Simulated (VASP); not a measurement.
# FeO: hyperfine tensors, by functional and GGA

FeO, Fm-3m (no. 225), 2 atoms in the cell.

| Functional | GGA | LASPH | Contact coupling of O (MHz) | Contact coupling of Fe (MHz) | Time (s) |
|---|---|---|---|---|---|
| LDA | CA | T | -62.3 | -10.2 | 34 |
| PBE | PE | T | -64.9 | -12.4 | 37 |
| PBEsol | PS | T | -65.8 | -12.2 | 36 |
| RPBE | RP | T | -64.9 | -12.2 | 38 |
| r2SCAN | default | T | -70.9 | -14.3 | 57 |
| SCAN | default | T | -68.9 | -13.1 | 72 |
| TPSS | default | T | -69.6 | -11.9 | 67 |
| PBE | PE | F | -64.9 | -12.3 | 35 |

Limits: The run is of a ferromagnetic state, which has no gap here; the crystal's own order may differ; these potentials hold the 3s shell of Fe in the core; contact fields depend strongly on where it sits.

## Input of the first row

INCAR:
```
GGA      = CA             # functional
PREC     = Accurate       # precision mode
ENCUT    = 600            # plane-wave cutoff, eV
EDIFF    = 1E-7           # SCF threshold, eV
LREAL    = F              # projectors in reciprocal space
LASPH    = T              # aspherical terms in the spheres
ALGO     = Normal         # electronic algorithm
NELM     = 120            # most SCF steps
LWAVE    = F              # write WAVECAR
LCHARG   = F              # write CHGCAR
ISMEAR   = 0              # smearing method
SIGMA    = 0.02           # smearing width, eV
ISPIN    = 2              # spin polarisation
MAGMOM   = 3 0            # initial moments
LORBIT   = 11             # projections on sites
LMAXMIX  = 4              # l up to which the mixer works
KPAR     = 2            
LHYPERFINE= T            
NGYROMAG = 1.3789 -5.7742
```

KPOINTS:
```
k-points
0
Gamma
  10 10 10
```

POSCAR:
```
FeO
1.0
    0.0000000000      2.1554000000      2.1554000000
    2.1554000000      0.0000000000      2.1554000000
    2.1554000000      2.1554000000      0.0000000000
Fe O
1 1
Direct
    0.0000000000      0.0000000000      0.0000000000
    0.5000000000      0.5000000000      0.5000000000
```

Commands:
```
cat potpaw_LDA.64/Fe/POTCAR potpaw_LDA.64/O/POTCAR > POTCAR
mpirun -np 2 vasp_std > vasp.out
```

Changes of the last row against the first:
```
- GGA = CA
- LASPH = True
+ GGA = PE
+ LASPH = False
- cat potpaw_LDA.64/Fe/POTCAR potpaw_LDA.64/O/POTCAR > POTCAR
+ cat potpaw_PBE.64/Fe/POTCAR potpaw_PBE.64/O/POTCAR > POTCAR
```

VASP 6.6.1 took 34 s on 2 cores (Intel Xeon Platinum 8488C (Sapphire Rapids)), a shared host.
